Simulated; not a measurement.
# NiO2: single point with PBE

Crystal: NiO2.

```
Ni O
1.0
     2.43770   -1.40705    0.00000
     2.43770    1.40705    0.00000
    -1.60732    0.00000    4.52531
Ni O
1 2
Direct
  0.01786 0.99624 0.00669
  0.26107 0.27106 0.77033
  0.74577 0.74526 0.24775
```

The cell isn't the ideal one: atoms moved at random, drawn with an rms of 0.05 Å.

```yaml
Program: an electronic-structure code
Task: single point
Functional: PBE
Potentials_or_basis: all-electron LAPW, scalar-relativistic
Cutoff: 460 eV (chosen from the basis error)
Basis_error_allowed: 0.001 eV/atom
k_mesh: 11 × 11 × 6
Occupations: fermi-dirac, width 0.05 eV
Spin: collinear spin, ferromagnetic start
Starting_moments: "[1.0, 0.0, 0.0] μB"
```

```json
{
  "Pressure": "-13.1 GPa",
  "Largest force": "2.393 eV/Å",
  "Band gap on the k mesh": "0.68 eV, indirect (least direct gap 0.80 eV)",
  "Net moment": "0.00 μB per cell",
  "Absolute moment": "0.00 μB per cell",
  "Loewdin charges": "Ni +1.32; O -0.60, -0.59 e"
}
```

Forces in eV/Å, atoms in the order of the input:
```
Ni  -0.140  0.648  0.246
O   -0.157 -0.393  2.114
O    0.297 -0.255 -2.361
```

Stress tensor (GPa, compression positive):
```
-10.27   0.20   2.46
  0.20  -8.93   0.72
  2.46   0.72 -20.12
```

Levels at points of the mesh, in eV from the valence-band top:
Spin up:
```tsv
k point	band 13	band 14	band 15	band 16	band 17	band 18	band 19	band 20	band 21	band 22
(0.00, 0.00, 0.00)	-1.85	-0.79	-0.64	-0.60	-0.35	1.75	1.88	7.14	10.94	15.61
(0.00, 0.00, -0.50)	-1.89	-1.85	-0.83	-0.72	-0.37	1.81	1.97	8.78	10.27	16.13
```
Spin down:
```
            k point  band 13  band 14  band 15  band 16  band 17  band 18  band 19  band 20  band 21  band 22
 (0.00, 0.00, 0.00)    -1.85    -0.79    -0.64    -0.60    -0.35     1.75     1.88     7.14    10.94    15.61
(0.00, 0.00, -0.50)    -1.89    -1.85    -0.83    -0.72    -0.37     1.81     1.97     8.78    10.27    16.13
```

Run time: 83 s on 4 threads of Intel(R) Xeon(R) 6975P-C (Granite Rapids), with other jobs on the host, peak memory 1.7 GiB.

Caveat: an odd mesh through Γ misses points on the zone boundary, where band edges often lie; the starting moments weren't kept.
